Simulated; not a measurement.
A plane-wave DFT run (scalar-relativistic PAW potentials unless the input names others): input and command.

```yaml
crystal:
  lattice:
    - [2.9580344394, 0.0, 0.0]
    - [0.0, 2.9580344394, 0.0]
    - [0.0, 0.0, 2.9580344394]
  atoms:
    - { symbol: Si, position: [0.5, 0.5, 0.5] }
    - { symbol: Os, position: [0.0, 0.0, 0.0] }
basis:
  ecutwfc: 420
kpoints:
  mp_grid: { grid: [18, 18, 18] }
hamiltonian:
  xc: pbe
scf:
  occupations: { method: gaussian, width: 0.1 }
  max_iter: 5
output:
  forces: true
  eigenvalues: true
  stress: true
```

```bash
dft run input.yaml --threads 1 --pin off --max-ram 2560MiB --backend cpu --events-out ev --progress --plain --runs-dir out
```

Abridged log:
```
Basis set: ecut = 420 eV, 485 PW (Γ), exchange–correlation on 40×40×40 points (8 copies of the dense FFT grid, shifted against one another)
Bands: 14, of which v1, the nominal top of the filled ones, is band 10 counted from 1 (9 counted from 0)
Symmetry: 48 space group operations
k-points: 220 of 5832
SCF iter   1: F=—  HF=-12021.026848 eV  |F-HF|=—  |Δ(HF+E_count)|=         —  Δρ=9.75e-3  dr2=3.98e-2  ethr=1.77e-3  ⟨swp⟩=5.0  Hψ=15923  notcnv=0
SCF iter   2: F=—  HF=-12021.022811 eV  |F-HF|=—  |Δ(HF+E_count)|=   4.04e-3  Δρ=6.93e-3  dr2=2.13e-2  ethr=1.99e-4  ⟨swp⟩=1.0  Hψ=4840  notcnv=0
SCF iter   3: F=—  HF=-12021.017977 eV  |F-HF|=—  |Δ(HF+E_count)|=   4.83e-3  Δρ=1.45e-3  dr2=9.85e-4  ethr=1.06e-4  ⟨swp⟩=3.0  Hψ=17512  notcnv=0
SCF iter   4: F=—  HF=-12021.017742 eV  |F-HF|=—  |Δ(HF+E_count)|=   2.35e-4  Δρ=1.09e-4  dr2=9.89e-7  ethr=4.92e-6  ⟨swp⟩=2.8  Hψ=13982  notcnv=0
SCF iter   5: F=-12021.017725 eV  HF=-12021.017726 eV  |F-HF|=2.88e-8  |Δ(HF+E_count)|=   1.65e-5  Δρ=1.30e-5  dr2=3.57e-8  ethr=5.00e-10  ⟨swp⟩=5.1  Hψ=13896  notcnv=0
SCF 1 converged in 5 iterations: F = -12021.017725 eV  dr2 = 3.57e-8
SCF converged after 5 iterations
Free energy (F): -12021.017725 eV
Harris-Foulkes:  -12021.017726 eV  (|F-HF|=2.88e-8)
Internal energy: -12021.016900 eV  (E = F + TS)
E sigma→0 (E₀):  -12021.017313 eV
Entropy (-TS):   -0.000826 eV (-0.413 meV/atom)
Fermi energy:    20.336497 eV
--- Forces (eV/Å), atoms counted from 1 ---
  atom   1  Si     0.00000000     0.00000000     0.00000000
  atom   2  Os     0.00000000     0.00000000     0.00000000
--- Stress (GPa, compression-positive) ---
       -0.000512       0.000000       0.000000
        0.000000      -0.000512       0.000000
        0.000000       0.000000      -0.000512
  P = ⅓ Tr σ = -0.0005 GPa (-0.005 kbar)
```

One setting here is unusual or wrong in general: too few SCF iterations (scf.max_iter: not typed → 5). For this cell it did little harm to the result: the run converged in 5 SCF iterations with an energy at zero smearing within 0.01 meV/atom of the reference's, pressure 0.00 GPa, largest force 0.000 eV/Å, no gap on the mesh. A reference run on usual settings, whose relaxation ended at this geometry, converged, and the end of its own relaxation has pressure 0.00 GPa, largest force 0.000 eV/Å, no gap on the mesh.

The run took 5.5 s on 1 thread of Intel(R) Xeon(R) Platinum 8259CL CPU @ 2.50GHz (Skylake/Cascade Lake), with other jobs on the host, peak memory 0.41 GiB.